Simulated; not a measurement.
**LuBi2ClO4 under changes of volume**

One of the cells (16.181 Å³/atom); the others are scaled copies at fixed shape and fractional positions:

```
Bi Lu Cl O
1.0
     3.82320    0.00000    0.00000
     0.00000    3.82320    0.00000
     0.00000    0.00000    8.85600
Bi Lu Cl O
2 1 1 4
Direct
  0.50000 0.50000 0.28070
  0.50000 0.50000 0.71930
  0.00000 0.00000 0.00000
  0.00000 0.00000 0.50000
  0.00000 0.50000 0.15200
  0.50000 0.00000 0.15200
  0.00000 0.50000 0.84800
  0.50000 0.00000 0.84800
```

| Item | Value |
| --- | --- |
| Program | unnamed code |
| Functional | PBE |
| Potentials or basis | built-in PAW |
| Cutoff | 420 eV (not typed: the program's choice for these potentials) |
| k mesh | 7 × 7 × 3 |
| Occupations | fermi-dirac, width 0.05 eV |
| Spin | no spin polarisation |

```tsv
volume (Å³/atom)	energy over the lowest point (meV/atom)	pressure (GPa)	gap on the mesh (eV)	largest force (eV/Å)
15.210	56.04	13.2	1.57	1.156
15.534	33.00	9.7	1.51	0.773
15.857	16.46	6.7	1.45	0.419
16.181	5.85	3.9	1.39	0.091
16.504	0.53	1.4	1.34	0.212
16.828	0.00	-0.8	1.28	0.492
17.152	?	?	?	?
```

**Question.** What does the run at 17.152 Å³/atom give?

**Answer.** Energy over the lowest point 3.73 meV/atom; pressure -2.9 GPa; gap on the mesh 1.23 eV; largest force 0.752 eV/Å.

Worked out: A Birch-Murnaghan fit of order 3 (a polynomial in V^(-2/3)) to the other rows has its minimum at 16.70 Å³/atom with B0 = V·E''(V) = 115 GPa and B' = 4.2 at fixed shape and positions, which overstates the stiffness. It gives 3.83 meV/atom at 17.152 Å³/atom, against the run's 3.73, and -dE/dV = -2.9 GPa, against -2.9. A straight line through the other rows of the gap, of slope -2.86 eV per unit of ln V, extrapolates to 1.23 eV, against the run's 1.23.

Energies are extrapolated to zero smearing.

Caveats: odd divisions of the mesh miss points on the zone boundary, where band edges often lie, so the gap on the mesh can be too wide; spin-orbit coupling is left out, which as a rule narrows the gap of such compounds by several tenths of an eV; forces of over 1 eV/Å show positions far from the minimum, so gaps and moduli don't describe the material at rest (some runs).

A mesh can miss the band edges.

Time and hardware: 7 timed runs behind this (PBE single point; inputs of 8 atoms) needed 2.7 to 3.6 s of wall time each (median 3.2 s), on 4 threads of Intel Xeon Platinum 8259CL (Skylake/Cascade Lake). Launch command: `dft run input.yaml --threads 4 --pin off --max-ram 11264MiB --backend cpu --events-out ev --progress --plain --runs-dir out`. The hosts were shared, and the program was a development build.
